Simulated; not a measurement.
Run this with the program's Python interface and show what comes out.

`na2pdc2.xyz`
```text
5
Lattice="4.51209822 0.0 0.0 -2.25604911 3.90759168 0.0 0.0 0.0 5.283001" Properties=species:S:1:pos:R:3 pbc="T T T"
Na   -0.00000002    2.60506113    3.80429430
Na    2.25604913    1.30253055    1.47870670
Pd    0.00000000    0.00000000    0.00000000
C     0.00000000    0.00000000    3.27588326
C     0.00000000    0.00000000    2.00711774
```

The script, `na2pdc2.py`:
```python
# -*- coding: utf-8 -*-
"""Start a denser mesh for Na2PdC2 from a saved density."""

import dft as az

system = az.Crystal.from_extxyz("na2pdc2.xyz")

setup = (
    system.calculation()
    .functional("lda")
    .basis(47 * az.Ry)
    .occupations("methfessel_paxton", width=200 * az.meV)
    .scf(max_iterations=150)
)
coarse = setup.kpoints(*(3, 3, 2)).checkpoint(write="ground.run").run().report
warm = setup.kpoints(*(6, 6, 4)).checkpoint(read="ground.run").run().report
cold = setup.kpoints(*(6, 6, 4)).run().report
for label, data in (("coarse", coarse), ("fine, from the saved density", warm), ("fine, fresh start", cold)):
    print(f"{label:30s} F = {data['free_energy_ev']:.5f} eV  iterations {data['n_iterations']}")
```

`python na2pdc2.py` gives:
```text
coarse                         F = -10262.95760 eV  iterations 7
fine, from the saved density   F = -10263.16758 eV  iterations 6
fine, fresh start              F = -10263.16758 eV  iterations 7
```

Notes:
- These settings explore the input space; cutoff and mesh may be short of convergence.
- Spin is left out of this run.
- The structure comes from a database of computed cells and needn't be a stable or known phase.
- Run time: 6.4 s on 1 thread of Intel(R) Xeon(R) Platinum 8488C (Sapphire Rapids), on a shared host, peak memory 0.49 GiB.
